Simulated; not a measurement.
Runs of the program on NaFeO2. It takes space group R-3m (No. 166, trigonal). The conventional cell has a = 3.018 Å, b = 3.018 Å, c = 16.011 Å, α = 90.00°, β = 90.00°, γ = 120.00°. Around Fe (site symmetry -3m) lie 6 O at 2.06 Å. Na (site symmetry -3m) is surrounded by 6 O at 2.35 Å. O (site symmetry 3m) is surrounded by 3 Fe at 2.06 Å and 3 Na at 2.35 Å. The cell is a database's computed one.

```csv
level,cutoff (eV),gap on the mesh (eV),pressure (GPa),moment (μB),largest force (eV/Å)
BLYP,420,-,(b),1.00,1.28
revPBE,420,none,(c),4.89,0.25
RPBE,420,none,10.3,4.91,0.29
PBEsol,420,none,-1.0,4.73,(a)
LDA,420,none,-9.3,4.29,0.50
r2SCAN,500,0.91,0.3,5.00,-
```

Alike in all rows: task band structure; potentials or basis built-in PAW; spin collinear, ferromagnetic start; cell as given; k mesh 7 × 7 × 7; smearing fermi-dirac 0.05 eV.

Problem. Estimate the missing entries.

Solution. (a) 0.12; (b) -9.4; (c) 9.1.

Caveats: a cell with one magnetic atom can't hold antiferromagnetic order, which such compounds often take; the PAW data sets come from PBE, with cores solved anew for the run's functional, which leaves a small shift of forces and pressure; semilocal functionals often make such compounds metallic where correlation or magnetic order opens a gap, which also shifts bond lengths (some runs); forces of over 1 eV/Å show positions far from the minimum, so gaps and moduli don't describe the material at rest (some runs); the magnetic or orbital state may not be the lowest (some runs).

A k mesh can miss the band edges.

A gap of «none» marks a metal or a gap under the smearing width.

Runs at the PBE level aren't shown here.

Wall-clock times with 4 atoms in the input: RPBE band structure, 6.8 s; PBEsol band structure, 6.8 s; revPBE band structure, 8.9 s; LDA band structure, 14 s; r2SCAN band structure, 17 s; BLYP band structure, 26 s. They ran on 2 threads of Arm Neoverse V2. Launch command: `dft run input.yaml --threads 2 --pin off --max-ram 5632MiB --backend cpu --events-out ev --progress --plain --runs-dir out`. This isn't a like-for-like benchmark. The hosts were shared, and the program was a development build.
